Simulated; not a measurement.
## ZrH2: do energies and stresses tell the same story?

Level of theory: DFT r2SCAN, scalar-relativistic, plane waves, PAW.

Plane waves to 500 eV, a k mesh through Γ of 16×16×16 on the computed 3-atom cell and Gaussian smearing (0.10 eV); no spin polarisation.

Relaxed cell: I4/mmm, a = 3.522 Å, b = 3.522 Å, c = 4.429 Å, α = 90.00°, β = 90.00°, γ = 90.00°, 3 atoms in the primitive cell. Whether it is the stable form of this composition wasn't checked.

Energies at zero smearing and pressures from the stress tensor, at volumes with shape and atoms relaxed:
```
V (Å³/atom) E − E(first) (meV/atom) P (GPa)
      8.607                     0.00     9.52
      8.881                   -11.88     4.43
      9.156                   -15.60     0.01
      9.431                   -12.24    -3.81
      9.705                    -2.76    -7.13
```

Problem. Check P = −dE/dV between neighbouring volumes, and get the bulk modulus from the pressures alone.

Solution. With 1 eV/Å³ = 160.2 GPa:
```
middle V (Å³/atom)  −ΔE/ΔV (GPa) mean P (GPa)
             8.744         6.929         6.978
             9.019         2.169         2.223
             9.293        -1.958        -1.901
             9.568        -5.530        -5.472
```

The two differ by 0.06 GPa at most. The mean of two end pressures misses the average over a step by about ΔV² P″/12, up to 0.06 GPa here; with that taken off 0.02 GPa remains. Around V = 9.156 Å³/atom, the two neighbours give B = −V ΔP/ΔV = 9.156 × 8.25 / 0.549 = 137.5 GPa, against B0 = 137.2 GPa from the Birch–Murnaghan fit of the energies.

Cost: 6 runs of about 6.6 core-minutes in all, on Arm Neoverse V1 (shared hosts).